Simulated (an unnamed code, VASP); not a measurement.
MgSi: VASP beside the unnamed code

```
Si Mg
1.0
     5.33040   -1.48281    0.00000
     5.33040    1.48281    0.00000
    -1.65271    0.00000    4.48063
Si Mg
2 2
Cartesian
  3.4431 0.0000 0.7096
  5.5650 0.0000 3.7710
  0.6088 0.0000 1.4071
  8.3993 0.0000 3.0735
```

The cell comes from a database or a generator and needn't be the stable form of this composition.

Alike in both runs: task single point; functional PBEsol; k mesh 9 × 9 × 6; occupations fermi-dirac, width 0.05 eV; no spin polarisation.

|  | VASP | unnamed code |
| --- | --- | --- |
| version | VASP 6.6.1 | unnamed code |
| potentials or method | VASP PAW PBE potentials, release 64 (Si, Mg) | unnamed-code PAW |
| plane-wave cutoff (eV) | 520 | 420 |
| valence electrons in the cell | 12 | 28 |

The unnamed code gave:

```
gap on the k mesh at the Fermi level (eV)       : none
pressure (GPa)                                  : -1.0
largest component of the traceless stress (GPa) : 3.15
rms of the force components (eV/Å)              : 0.073
```

Task: Estimate VASP's values.

Result: gap on the k mesh at the Fermi level (eV): none; pressure (GPa): -1.0; largest component of the traceless stress (GPa): 3.19; rms of the force components (eV/Å): 0.071.

Atom by atom the forces differ by 0.002 eV/Å (rms over components). A gap of «none» marks a metal or a gap that the smearing closes. The two sets of potentials don't hold the same shells in valence.

Caveats: the PAW data sets were made with another functional, which shifts forces and pressure a little (VASP); the PAW data sets come from PBE, with cores solved anew for the run's functional, which leaves a small shift of forces and pressure (unnamed code).

Run times:

- unnamed code: 5.2 s of wall time on 1 thread of an Intel Xeon at 2.3 GHz, started by `dft run input.yaml --threads 1 --pin off --max-ram 3584MiB --backend cpu --events-out ev --progress --plain --runs-dir out`.

Each run was timed once on a host shared with other jobs, which can slow it. A run may also have computed things that aren't shown. The unnamed code was a development build.
